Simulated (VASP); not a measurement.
TaSb2:

```
Ta Sb
1.0
     5.13767   -1.84888    0.00000
     5.13767    1.84888    0.00000
    -4.24569    0.00000    7.19933
Ta Sb
2 4
Direct
  0.84886 0.84886 0.81101
  0.15114 0.15114 0.18899
  0.14828 0.14828 0.53530
  0.85172 0.85172 0.46470
  0.40462 0.40462 0.11031
  0.59538 0.59538 0.88969
```

The cell is a database's computed one.

- Program: VASP 6.6.1
- Task: relaxation of cell and atoms
- Functional: LDA
- Potentials or basis: VASP PAW LDA potentials, release 64 (Ta_pv, Sb)
- Cutoff: 600 eV
- k mesh: 12 × 12 × 6
- Occupations: methfessel-paxton, width 0.1 eV
- Spin: no spin polarisation

At the start: pressure -5.0 GPa; volume 22.80 Å³/atom.

Task: How do energy, volume and symmetry change on relaxing?

Result: Over 15 steps the energy falls by 17.2 meV/atom and the volume is 21.76 Å³/atom (-4.6 %); space group C2/m (No. 12, to 0.05 Å).

The path:
| step | energy change (eV) | largest force (eV/Å) | pressure (GPa) | volume (Å³) |
| --- | --- | --- | --- | --- |
| 1 | 0.0000 | 0.1629 | -5.00 | 136.77 |
| 2 | 0.1245 | 0.7264 | 9.28 | 123.16 |
| 3 | -0.0940 | 0.2267 | -0.09 | 131.15 |
| 4 | -0.0940 | 0.2326 | 0.01 | 131.04 |
| 5 | -0.1007 | 0.1360 | 0.02 | 130.77 |
| 6 | -0.1023 | 0.0601 | 0.03 | 130.54 |
| 7 | -0.1023 | 0.0652 | 0.03 | 130.55 |
| 8 | -0.1031 | 0.0270 | -0.05 | 130.60 |
| 9 | -0.1031 | 0.0285 | -0.05 | 130.59 |
| 10 | -0.1033 | 0.0172 | 0.07 | 130.46 |
| 11 | -0.1033 | 0.0194 | 0.12 | 130.41 |
| 12 | -0.1034 | 0.0133 | 0.04 | 130.49 |
| 13 | -0.1034 | 0.0119 | 0.02 | 130.51 |
| 14 | -0.1034 | 0.0116 | 0.02 | 130.52 |
| 15 | -0.1034 | 0.0052 | -0.01 | 130.54 |

Final structure:
```xyz
6
Lattice="5.0843 -1.8074 0.0125 5.0843 1.8074 0.0125 -4.1840 0.0000 7.0923" Properties=species:S:1:pos:R:3 pbc="T T T"
Ta    5.2401    0.0000    5.7780
Ta    0.7444    0.0000    1.3394
Sb   -0.7318    0.0000    3.7980
Sb    6.7164    0.0000    3.3193
Sb    3.6448    0.0000    0.8168
Sb    2.3397    0.0000    6.3005
```

Time and hardware: the LDA cell relaxation behind this (6 atoms in its input) needed 19 min of wall time on 4 MPI ranks of Intel Xeon 6975P-C (Granite Rapids). The command was `mpirun -np 4 vasp_std > vasp.out`. The host was shared with other jobs.
